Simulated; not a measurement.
Straining MnB2

These are results of DFT PBEsol, scalar-relativistic, plane waves, PAW, not measurements. Run with 420 eV cutoff, 18×18×14 k-mesh, Gaussian smearing of 0.10 eV, collinear spin.

The relaxed crystal:

```
CELL_PARAMETERS angstrom
2.96996 0.00000 0.00000
-1.48498 2.57206 0.00000
0.00000 0.00000 2.87775
ATOMIC_POSITIONS crystal
Mn 0.00000 0.00000 0.00000
B 0.33333 0.66667 0.50000
B 0.66667 0.33333 0.50000
```

Deformation: all cell vectors scaled alike, the atoms relaxed, all within the symmetry that the strain leaves. Energies are extrapolated to zero smearing.

| strain (%) | ΔE (meV/atom) | a (Å) | b (Å) | c (Å) | moment (μB/cell) |
| --- | --- | --- | --- | --- | --- |
| -3.0 | 59.4 | 2.881 | 2.881 | 2.791 | 1.60 |
| -2.0 | 25.7 | 2.911 | 2.911 | 2.820 | 1.65 |
| -1.0 | 6.3 | 2.940 | 2.940 | 2.849 | 1.69 |
| +0.0 | 0.0 | 2.970 | 2.970 | 2.878 | 1.73 |
| +1.0 | 5.9 | 3.000 | 3.000 | 2.907 | 1.77 |
| +2.0 | 22.8 | 3.029 | 3.029 | 2.935 | 1.81 |
| +3.0 | 49.6 | 3.059 | 3.059 | 2.964 | 1.87 |

Q: What stiffness (1/V) d²E/dε² at zero strain does a cubic fit over all points give?

A: A cubic fit gives (1/V) d²E/dε² = 2649 GPa at zero strain (nine times the bulk modulus at fixed shape).

Time and hardware: 7 of the runs behind this (PBEsol single point; inputs of 3 atoms) needed 11 to 42 s of wall time each (median 38 s), on one thread (processor not recorded). The program was a development build.
